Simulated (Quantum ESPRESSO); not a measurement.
**TiSe2: equation of state with PBE**

TiSe2:

```
CELL_PARAMETERS angstrom
3.53600 0.00000 0.00000
-1.76800 3.06227 0.00000
0.00000 0.00000 6.00400
ATOMIC_POSITIONS crystal
Se 0.66667 0.33333 0.74480
Se 0.33333 0.66667 0.25520
Ti 0.00000 0.00000 0.00000
```

```yaml
Program: Quantum ESPRESSO 7.5
Task: equation of state
Functional: PBE
Potentials_or_basis: SSSP 1.3 efficiency PBE
Cutoff: 748 eV
Density_cutoff: 5987 eV
k_mesh: 9 × 9 × 5
Occupations: fermi-dirac, width 0.05 eV
Spin: no spin polarisation
Mixing_beta: 0.5
Most_SCF_iterations: 120
SCF_threshold: 6e-10 Ry
```

```json
{
 "Equilibrium volume": "22.05 Å³/atom",
 "Bulk modulus at fixed shape and positions": "80 GPa",
 "Pressure derivative of the bulk modulus": "4.1"
}
```

Energy against volume, from the lowest point:
| volume (Å³/atom) | energy (meV/atom) |
| --- | --- |
| 20.371 | 36.44 |
| 20.804 | 19.36 |
| 21.237 | 7.95 |
| 21.671 | 1.66 |
| 22.104 | 0.00 |
| 22.538 | 2.52 |
| 22.971 | 8.82 |

All runs of the series together: 8.3 min on 1 thread of Arm Neoverse V1, with other jobs on the host.

Caveat: the cell was scaled at fixed shape and fractional positions, which overstates the stiffness of a crystal with free parameters, most of all of layers and chains; this functional lacks dispersion, which binds the layers, so the pressure and a relaxed spacing across them are unreliable.
